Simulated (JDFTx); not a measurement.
# CsI (Fm-3m) in JDFTx: equation of state, part 2 of 2

JDFTx 1.7.0 (patched build). Earlier steps stand in the parts before.

**4. Equation of state, PBE, 58.36 Å³/atom (volume scaled by 0.98)**

CsI.in

```
lattice \
    0.0000000000     7.3300054942     7.3300054942 \
    7.3300054942     0.0000000000     7.3300054942 \
    7.3300054942     7.3300054942     0.0000000000
coords-type Lattice
ion Cs     0.0000000000     0.0000000000     0.0000000000 1
ion I      0.5000000000     0.5000000000     0.5000000000 1

ion-species pseudo/Cs.upf
ion-species pseudo/I.upf
elec-cutoff 35
elec-ex-corr gga-PBE
kpoint-folding 6 6 6
elec-smearing Fermi 0.0018374661
elec-n-bands 14
electronic-SCF nIterations 100 energyDiffThreshold 1e-08
electronic-minimize nIterations 30 energyDiffThreshold 1e-7
forces-output-coords Cartesian

dump-name run.$VAR
dump End Ecomponents EigStats BandEigs Kpoints Forces Stress ElecDensity Dtot KEdensity
```

Potentials or basis: PseudoDojo-SR-PBE-0.5-standard.

Launch:

```console
> jdftx -c 1 -i CsI.in -o CsI.out
```

Log:

```text
*************** JDFTx 1.7.0 (patched build) ***************

[... 9 lines left out ...]
---------- Initializing the Grid ----------
R =
[            0      7.33001      7.33001  ]
[      7.33001            0      7.33001  ]
[      7.33001      7.33001            0  ]
unit cell volume = 787.667
G =
[  -0.428593   0.428593   0.428593  ]
[   0.428593  -0.428593   0.428593  ]
[   0.428593   0.428593  -0.428593  ]
Minimum fftbox size, Smin = [  56  56  56  ]
Chosen fftbox size, S = [  56  56  56  ]

---------- Exchange Correlation functional ----------
Initalized PBE GGA exchange.
Initalized PBE GGA correlation.

---------- Setting up pseudopotentials ----------
Width of ionic core gaussian charges (only for fluid interactions / plotting) set to 0

Reading pseudopotential file 'pseudo/Cs.upf':
  'Cs' pseudopotential, 'PBE' functional
  Generated using ONCVPSP code by D. R. Hamann
  9 valence electrons, 3 orbitals, 8 projectors, 1001 radial grid points, with lMax = 3
    5S    l: 0   occupation:  2.0   eigenvalue: -0.982388
    5P    l: 1   occupation:  6.0   eigenvalue: -0.496786
    6S    l: 0   occupation:  1.0   eigenvalue: -0.076670
  WARNING: large normalization error in atomic orbital 2s (integral: 0.961980).
  Core radius for overlap checks: 2.04 bohrs.

Reading pseudopotential file 'pseudo/I.upf':
  'I' pseudopotential, 'PBE' functional
  Generated using ONCVPSP code by D. R. Hamann
  7 valence electrons, 2 orbitals, 8 projectors, 1001 radial grid points, with lMax = 3
    5S    l: 0   occupation:  2.0   eigenvalue: -0.639713
    5P    l: 1   occupation:  5.0   eigenvalue: -0.260404
  Core radius for overlap checks: 2.22 bohrs.

Initialized 2 species with 2 total atoms.

Folded 1 k-points by 6x6x6 to 216 k-points.

---------- Setting up k-points, bands, fillings ----------
Reduced to 16 k-points under symmetry.
Computing the number of bands and number of electrons
Calculating initial fillings.
nElectrons:  16.000000   nBands: 14   nStates: 16

----- Setting up reduced wavefunction bases (one per k-point) -----
average nbasis = 7791.708 , ideal nbasis = 7790.027

---------- Setting up ewald sum ----------
Optimum gaussian width for ewald sums = 3.329162 bohr.
Real space sum over 1331 unit cells with max indices [  5  5  5  ]
Reciprocal space sum over 2197 terms with max indices [  6  6  6  ]

---------- Allocating electronic variables ----------
Initializing wave functions:  linear combination of atomic orbitals
Note: number of bands (14) exceeds available atomic orbitals (9)
Cs pseudo-atom occupations:   s ( 2 1 )  p ( 6 )
I pseudo-atom occupations:   s ( 2 )  p ( 5 )
	FillingsUpdate:  mu: +0.171162334  nElectrons: 16.000000
LCAOMinimize: Iter:   0  F: -32.1465820056801164  |grad|_K:  2.145e-03  alpha:  1.000e+00
	FillingsUpdate:  mu: +0.166874104  nElectrons: 16.000000
LCAOMinimize: Iter:   1  F: -32.1527288885340710  |grad|_K:  1.124e-04  alpha:  8.043e-01  linmin:  1.807e-01  cgtest: -8.364e-01
LCAOMinimize: 	Bad step direction: g.d > 0.
[... 9 lines of inner loops ...]
	FillingsUpdate:  mu: +0.167095962  nElectrons: 16.000000
LCAOMinimize: Iter:   5  F: -32.1527436572041694  |grad|_K:  3.349e-09  alpha:  9.500e-01  linmin: -1.731e-02  cgtest:  1.193e-01
LCAOMinimize: Encountered beta<0, resetting CG.
LCAOMinimize: Converged (|Delta F|<1.000000e-06 for 2 iters).

-------- Electronic minimization -----------
Will mix electronic density at each iteration.
	FillingsUpdate:  mu: +0.167095962  nElectrons: 16.000000
	FillingsUpdate:  mu: +0.144315309  nElectrons: 16.000000
SCF: Cycle:  0   F: -32.168303129213761   dF: -1.556e-02   |Residual|: 7.066e-02   |deigs|: 1.556e-01
	FillingsUpdate:  mu: +0.100000000  nElectrons: 16.000000
SCF: Cycle:  1   F: -32.178829806541493   dF: -1.053e-02   |Residual|: 2.857e-02   |deigs|: 1.702e-02
	FillingsUpdate:  mu: +0.100000000  nElectrons: 16.000000
SCF: Cycle:  2   F: -32.181481055442084   dF: -2.651e-03   |Residual|: 6.091e-03   |deigs|: 7.775e-03
	FillingsUpdate:  mu: +0.100000000  nElectrons: 16.000000
SCF: Cycle:  3   F: -32.181533462352071   dF: -5.241e-05   |Residual|: 1.157e-03   |deigs|: 1.297e-03
	FillingsUpdate:  mu: +0.100000000  nElectrons: 16.000000
SCF: Cycle:  4   F: -32.181548627406826   dF: -1.517e-05   |Residual|: 6.222e-04   |deigs|: 5.192e-04
	FillingsUpdate:  mu: +0.100000000  nElectrons: 16.000000
SCF: Cycle:  5   F: -32.181555202161405   dF: -6.575e-06   |Residual|: 2.552e-04   |deigs|: 2.153e-04
	FillingsUpdate:  mu: +0.100000000  nElectrons: 16.000000
SCF: Cycle:  6   F: -32.181558863770491   dF: -3.662e-06   |Residual|: 1.262e-04   |deigs|: 3.123e-04
	FillingsUpdate:  mu: +0.100000000  nElectrons: 16.000000
SCF: Cycle:  7   F: -32.181561165126581   dF: -2.301e-06   |Residual|: 6.124e-05   |deigs|: 2.311e-04
	FillingsUpdate:  mu: +0.100000000  nElectrons: 16.000000
SCF: Cycle:  8   F: -32.181562685789416   dF: -1.521e-06   |Residual|: 1.042e-04   |deigs|: 1.670e-04
	FillingsUpdate:  mu: +0.100000000  nElectrons: 16.000000
SCF: Cycle:  9   F: -32.181563894725855   dF: -1.209e-06   |Residual|: 5.972e-05   |deigs|: 7.534e-05
	FillingsUpdate:  mu: +0.100000000  nElectrons: 16.000000
SCF: Cycle: 10   F: -32.181564373165827   dF: -4.784e-07   |Residual|: 3.210e-05   |deigs|: 4.624e-05
	FillingsUpdate:  mu: +0.100000000  nElectrons: 16.000000
SCF: Cycle: 11   F: -32.181565008992472   dF: -6.358e-07   |Residual|: 1.691e-05   |deigs|: 6.326e-05
	FillingsUpdate:  mu: +0.100000000  nElectrons: 16.000000
SCF: Cycle: 12   F: -32.181565225451436   dF: -2.165e-07   |Residual|: 1.192e-05   |deigs|: 2.340e-05
	FillingsUpdate:  mu: +0.100000000  nElectrons: 16.000000
SCF: Cycle: 13   F: -32.181565502864338   dF: -2.774e-07   |Residual|: 7.607e-06   |deigs|: 3.119e-05
	FillingsUpdate:  mu: +0.100000000  nElectrons: 16.000000
SCF: Cycle: 14   F: -32.181565599941557   dF: -9.708e-08   |Residual|: 8.910e-06   |deigs|: 1.272e-05
	FillingsUpdate:  mu: +0.100000000  nElectrons: 16.000000
SCF: Cycle: 15   F: -32.181565728648891   dF: -1.287e-07   |Residual|: 5.492e-06   |deigs|: 2.058e-05
	FillingsUpdate:  mu: +0.100000000  nElectrons: 16.000000
SCF: Cycle: 16   F: -32.181565775917960   dF: -4.727e-08   |Residual|: 5.135e-06   |deigs|: 1.194e-05
	FillingsUpdate:  mu: +0.100000000  nElectrons: 16.000000
SCF: Cycle: 17   F: -32.181565836136777   dF: -6.022e-08   |Residual|: 3.761e-06   |deigs|: 1.066e-05
	FillingsUpdate:  mu: +0.100000000  nElectrons: 16.000000
SCF: Cycle: 18   F: -32.181565857386531   dF: -2.125e-08   |Residual|: 4.938e-06   |deigs|: 4.221e-06
	FillingsUpdate:  mu: +0.100000000  nElectrons: 16.000000
SCF: Cycle: 19   F: -32.181565886097907   dF: -2.871e-08   |Residual|: 4.840e-06   |deigs|: 6.593e-06
	FillingsUpdate:  mu: +0.100000000  nElectrons: 16.000000
SCF: Cycle: 20   F: -32.181565896199004   dF: -1.010e-08   |Residual|: 1.252e-05   |deigs|: 3.555e-06
	FillingsUpdate:  mu: +0.100000000  nElectrons: 16.000000
SCF: Cycle: 21   F: -32.181565910098612   dF: -1.390e-08   |Residual|: 1.273e-06   |deigs|: 4.591e-06
	FillingsUpdate:  mu: +0.100000000  nElectrons: 16.000000
SCF: Cycle: 22   F: -32.181565915155048   dF: -5.056e-09   |Residual|: 1.295e-06   |deigs|: 1.597e-06
	FillingsUpdate:  mu: +0.100000000  nElectrons: 16.000000
SCF: Cycle: 23   F: -32.181565922296642   dF: -7.142e-09   |Residual|: 1.143e-06   |deigs|: 2.417e-06
SCF: Converged (|Delta E|<1.000000e-08 for 2 iters).

Setting wave functions to eigenvectors of Hamiltonian

# Stress tensor in Cartesian coordinates [Eh/a0^3]:
[ -1.10327e-05            0            0  ]
[            0 -1.10327e-05            0  ]
[            0            0 -1.10327e-05  ]

# Ionic positions in lattice coordinates:
ion Cs   0.000000000000000   0.000000000000000   0.000000000000000 1
ion I   0.500000000000000   0.500000000000000   0.500000000000000 1

# Forces in Cartesian coordinates:
force Cs  -0.000000000000000   0.000000000000000   0.000000000000000 1
force I   0.000000000000000   0.000000000000000  -0.000000000000000 1

# Energy components:
   Eewald =      -25.0115233101065257
       EH =        5.3710977644254951
     Eloc =      -19.4390094684216557
      Enl =        5.2032811344224648
      Exc =      -10.8957303257809368
 Exc_core =        4.2485691846172235
       KE =        8.3417490985472860
-------------------------------------
     Etot =      -32.1815659222966417
       TS =        0.0000000000000019
-------------------------------------
        F =      -32.1815659222966417

IonicMinimize: Iter:   0  F: -32.181565922296642  |grad|_K:       -nan
IonicMinimize: None of the convergence criteria satisfied after 0 iterations.

#--- Lowdin population analysis ---
# oxidation-state Cs +0.709
# oxidation-state I -0.650

Dumping 'run.eigStats' ...
	eMin: -0.686147 at state 0 ( [ +0.000000 +0.000000 +0.000000 ] spin 0 )
	HOMO: +0.045729 at state 0 ( [ +0.000000 +0.000000 +0.000000 ] spin 0 )
	mu  : +0.100000
	LUMO: +0.190625 at state 0 ( [ +0.000000 +0.000000 +0.000000 ] spin 0 )
	eMax: +0.367523 at state 14 ( [ +0.166667 +0.333333 -0.333333 ] spin 0 )
	HOMO-LUMO gap: +0.144896
	Optical gap  : +0.144896 at state 0 ( [ +0.000000 +0.000000 +0.000000 ] spin 0 )
Done!
[note: mu as printed may lie anywhere between the filled and the empty levels]
```

Run time: 1.9 min. Hardware: 1 thread of Intel Xeon Platinum 8488C (Sapphire Rapids), shared host; peak memory 0.21 GiB.

What came out:

- Free energy: -875.7050 eV
- Pressure: 0.3 GPa
- Band gap on the k mesh: 3.94 eV, direct
- Loewdin charges: Cs +0.71; I -0.65 e

Caveat: the empty levels aren't tightly converged; spin-orbit coupling is left out, which moves the levels of the heavy elements.

**5. Equation of state, PBE, 59.55 Å³/atom**

CsI.in: that of step 4 with these lines changed.

```diff
@@ -1,5 +1,5 @@
 lattice \
-    0.0000000000     7.3300054942     7.3300054942 \
-    7.3300054942     0.0000000000     7.3300054942 \
-    7.3300054942     7.3300054942     0.0000000000
+    0.0000000000     7.3795340607     7.3795340607 \
+    7.3795340607     0.0000000000     7.3795340607 \
+    7.3795340607     7.3795340607     0.0000000000
 coords-type Lattice
```

Launch:

```console
> jdftx -c 1 -i CsI.in -o CsI.out
```

Run time: 1.9 min. Hardware: 1 thread of Intel Xeon Platinum 8488C (Sapphire Rapids), shared host; peak memory 0.23 GiB.

It converged, with:

```
Free energy            : -875.7085 eV
Pressure               : 0.1 GPa
Band gap on the k mesh : 3.90 eV, direct
Loewdin charges        : Cs +0.71; I -0.65 e
```

Caveat: the empty levels aren't tightly converged; spin-orbit coupling is left out, which moves the levels of the heavy elements.

**6. Equation of state, PBE, 60.74 Å³/atom (volume scaled by 1.02)**

CsI.in: that of step 5 with these lines changed.

```diff
@@ -1,5 +1,5 @@
 lattice \
-    0.0000000000     7.3795340607     7.3795340607 \
-    7.3795340607     0.0000000000     7.3795340607 \
-    7.3795340607     7.3795340607     0.0000000000
+    0.0000000000     7.4284065714     7.4284065714 \
+    7.4284065714     0.0000000000     7.4284065714 \
+    7.4284065714     7.4284065714     0.0000000000
 coords-type Lattice
```

Potentials or basis: PseudoDojo-SR-PBE-0.5-standard.

Launch:

```console
> jdftx -c 1 -i CsI.in -o CsI.out
```

Run time: 2 min. Hardware: 1 thread of Intel Xeon Platinum 8488C (Sapphire Rapids), shared host; peak memory 0.23 GiB.

Results (log left out):

```yaml
Free_energy: -875.7092 eV
Pressure: 0.0 GPa
Band_gap_on_the_k_mesh: 3.86 eV, direct
Loewdin_charges: Cs +0.71; I -0.66 e
```

Caveat: the empty levels aren't tightly converged; spin-orbit coupling is left out, which moves the levels of the heavy elements.

**7. Equation of state, PBE, 61.93 Å³/atom (volume scaled by 1.04)**

CsI.in: that of step 6 with these lines changed.

```diff
@@ -1,5 +1,5 @@
 lattice \
-    0.0000000000     7.4284065714     7.4284065714 \
-    7.4284065714     0.0000000000     7.4284065714 \
-    7.4284065714     7.4284065714     0.0000000000
+    0.0000000000     7.4766443293     7.4766443293 \
+    7.4766443293     0.0000000000     7.4766443293 \
+    7.4766443293     7.4766443293     0.0000000000
 coords-type Lattice
```

Launch:

```console
> jdftx -c 1 -i CsI.in -o CsI.out
```

Run time: 2 min. Hardware: 1 thread of Intel Xeon Platinum 8488C (Sapphire Rapids), shared host; peak memory 0.23 GiB.

The run converged. Its results:

```yaml
Free_energy: -875.7077 eV
Pressure: -0.2 GPa
Band_gap_on_the_k_mesh: 3.82 eV, direct
Loewdin_charges: Cs +0.71; I -0.66 e
```

Caveat: the empty levels aren't tightly converged; spin-orbit coupling is left out, which moves the levels of the heavy elements.

**8. Equation of state, PBE, 63.12 Å³/atom (volume scaled by 1.06)**

CsI.in: that of step 7 with these lines changed.

```diff
@@ -1,5 +1,5 @@
 lattice \
-    0.0000000000     7.4766443293     7.4766443293 \
-    7.4766443293     0.0000000000     7.4766443293 \
-    7.4766443293     7.4766443293     0.0000000000
+    0.0000000000     7.5242675517     7.5242675517 \
+    7.5242675517     0.0000000000     7.5242675517 \
+    7.5242675517     7.5242675517     0.0000000000
 coords-type Lattice
```

Launch:

```console
> jdftx -c 1 -i CsI.in -o CsI.out
```

It took 2.2 min on 1 thread of Intel Xeon Platinum 8488C (Sapphire Rapids), shared host; peak memory 0.24 GiB.

It converged, with:

```yaml
Free_energy: -875.7040 eV
Pressure: -0.3 GPa
Band_gap_on_the_k_mesh: 3.78 eV, direct
Loewdin_charges: Cs +0.72; I -0.66 e
```

Caveat: the empty levels aren't tightly converged; spin-orbit coupling is left out, which moves the levels of the heavy elements.

**9. Equation of state, PBE**

Potentials or basis: PseudoDojo-SR-PBE-0.5-standard.

This step only gathers the single runs of the series.

What came out:

* Equilibrium volume: 60.52 Å³/atom
* Bulk modulus: 8.3 GPa
* Pressure derivative of the bulk modulus: 5.1

Energy against volume, from the lowest point:
```tsv
volume (Å³/atom)	energy (meV/atom)
55.978	10.27
57.169	5.34
58.360	2.11
59.551	0.39
60.742	0.00
61.933	0.79
63.124	2.63
```

Caveat: the empty levels aren't tightly converged. The run has no spin-orbit coupling, so splittings on Cs, I are missing.
